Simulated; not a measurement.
# WN2: the cost of one run

Program: an electronic-structure code. Level of theory: DFT PBE, scalar-relativistic, plane waves, PAW. These are calculated values, not measurements.

72 further runs of the same task are left out: 72 set aside as unsound or not needed.

### Step 1. The system as given

The structure is hexagonal, space group P-6m2 (No. 187). Conventional cell: a = 2.925 Å, b = 2.925 Å, c = 3.913 Å, α = 90.00°, β = 90.00°, γ = 120.00°. W (site symmetry -6m2) has 6 N at 2.10 Å as nearest neighbours. N (site symmetry 3m) is surrounded by 1 N at 1.42 Å.

Coordinates:

```xyz
3
Lattice="2.9253 0.0000 0.0000 -1.4626 2.5334 0.0000 0.0000 0.0000 3.9126" Properties=species:S:1:pos:R:3 pbc="T T T"
W     1.4626    0.8445    1.9563
N     0.0000    0.0000    3.2015
N     0.0000    0.0000    0.7111
```

It goes back to an entry of the Materials Project, which need not be the stable form.

This cell was relaxed beforehand with the same method: volume 9.66 Å³/atom, gap on the mesh 1.11 eV.

### Step 2. What is varied

Atoms count from 1 in the order of the input.

The energy is mapped over a free internal coordinate and the cell.

- shift of N2 along [0 0 1], its symmetry partners moved as symmetry demands (measured in the relaxed cell): 11 values from −0.171 to 0.171 Å
- volume per atom at fixed shape: 11 values from 8.892 to 10.438 Å³

Nothing else is relaxed (all other coordinates fixed). Energies count from the relaxed crystal. Points are written as (first, second).

### Step 3. Point (−0.171 Å, 9.046 Å³)

input.yaml

```yaml
crystal:
  lattice:
    - [2.8614337434, 0.0, 0.0]
    - [-1.4307168717, 2.478074313, 0.0]
    - [0.0, 0.0, 3.827188191]
  atoms:
    - { symbol: W, position: [0.6666666667, 0.3333333333, 0.5] }
    - { symbol: "N", position: [1.0, 0.0, 0.7745469897] }
    - { symbol: "N", position: [1.0, 0.0, 0.2254530103] }
basis:
  ecutwfc: 520.0
kpoints:
  mp_grid: { grid: [12, 12, 8] }
hamiltonian:
  xc: pbe
scf:
  occupations: { method: gaussian, width: 0.05 }
output:
  forces: true
  stress: true
  eigenvalues: true
```

On the command line:

```sh
dft run input.yaml --threads 1 --pin off --max-ram 2048MiB --backend cpu --events-out ev --progress --plain --runs-dir out
```

**Question.** How long does this run take on 1 thread of Intel Xeon 6975P-C (Granite Rapids), shared host, and how much memory does it need?

About 2.3 s, with a peak of 0.42 GiB.
